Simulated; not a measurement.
Runs of the program on C. It takes space group P6_3/mmc (No. 194, hexagonal). The conventional cell has a = 2.522 Å, b = 2.522 Å, c = 12.356 Å, α = 90.00°, β = 90.00°, γ = 120.00°. Around C (site symmetry 3m) lie 4 C at 1.54 Å. C (site symmetry 3m) is surrounded by 4 C at 1.54 Å. Around C (site symmetry 3m) lie 4 C at 1.54 Å. This is a hexagonal form of diamond, not graphite.

```tsv
task	level	potentials or basis	cell	k mesh	cutoff (eV)	points for each segment of the path	gap on the mesh (eV)	pressure (GPa)	largest force (eV/Å)
band structure	RPBE	built-in PAW	as given	12 × 12 × 3	420	10	4.39	8.2	0.33
single point	PBE	built-in PAW	as given	9 × 9 × 2	420	-	4.39	(a)	0.33
relaxation of cell and atoms	r2SCAN	built-in PAW	relaxed	12 × 12 × 3	500	-	4.69	0.0	-
band structure	exchange-only PBE	built-in PAW	as given	12 × 12 × 3	420	10	4.69	32.2	0.33
```

Alike in all rows: no spin polarisation; smearing fermi-dirac 0.05 eV.

Fill in the values left out.

(a) 2.1.

Caveats: the PAW data sets come from PBE, with cores solved anew for the run's functional, which leaves a small shift of forces and pressure (some runs); odd divisions of the mesh miss points on the zone boundary, where band edges often lie, so the gap on the mesh can be too wide (some runs); the plane-wave basis is chosen anew once the cell has moved, so the energies of steps on either side of that aren't comparable (some runs); the pressure on the cell as given is tens of GPa (some runs).

A k mesh can miss the band edges.

Run times: 4 timed runs behind this (inputs of 12 atoms) needed 1.2 to 17 s of wall time each, on 2 threads of Arm Neoverse V2. For example: PBE single point, 1.2 s; RPBE band structure, 9.7 s; r2SCAN cell relaxation, 17 s. Launch command: `dft run input.yaml --threads 2 --pin off --max-ram 5120MiB --backend cpu --events-out ev --progress --plain --runs-dir out`. This isn't a like-for-like benchmark. The hosts were shared, and the program was a development build.
